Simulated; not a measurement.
Space group I4/mmm (No. 139). a = 4.105 Å, b = 4.105 Å, c = 13.111 Å, α = 90.00°, β = 90.00°, γ = 90.00°
```csv
atom,site,symmetry,x,y,z
Pr,4e,4mm,0.5000,0.5000,0.1596
Te,2a,4/mmm,0.0000,0.0000,0.0000
O,4d,-4m2,0.0000,0.5000,0.2500
```

Equation of state of this Pr₂TeO₂ structure (not necessarily the ground state), with shape and atoms relaxed at each volume where symmetry leaves them free. Method: DFT PBE, scalar-relativistic, plane waves, PAW, and for the lanthanide a 4f-in-core norm-conserving potential.

Settings: cutoff 660 eV, Γ-centred mesh 10×10×10 on the computed 5-atom cell, Gaussian smearing of 0.02 eV; no spin polarisation.

```
V (Å³/atom)  E − E(largest V) (meV/atom)  P (GPa)  gap on mesh (eV)
     19.441                        45.47    11.60              1.88
     20.103                         5.24     7.92              1.82
     20.766                       -21.08     4.83              1.76
     21.429                       -35.59     2.20              1.72
     22.092                       -40.06    -0.01              1.66
     22.754                       -35.98    -1.93              1.60
     23.417                       -24.62    -3.56              1.54
     24.301                         0.00    -5.33              1.47
```

Q: Fit a third-order Birch–Murnaghan equation, E = E0 + (9V0B0/16)·[(x − 1)³B0' + (x − 1)²(6 − 4x)] with x = (V0/V)^(2/3), to E(V).

A: V0 = 22.09 Å³/atom, B0 = 69 GPa, B0' = 4.3.

Spin-orbit coupling is left out, which matters for the bands of heavy elements.

The cell was found by a structure search, and a cell as deposited in COD relaxes into it.

The lanthanide is trivalent by construction, without f bands, f moments or other valences.

Cost: 4 of the runs behind this (PBE cell relaxation; inputs of 5 atoms) took 41 s to 3 min of wall time each, on one thread of Intel Xeon Platinum 8375C (Ice Lake). Launch command: `dft run input.yaml --threads 1 --pin off --max-ram 2816MiB --backend cpu --events-out ev --progress --plain --runs-dir out`. The hosts were shared, and the program was a development build.
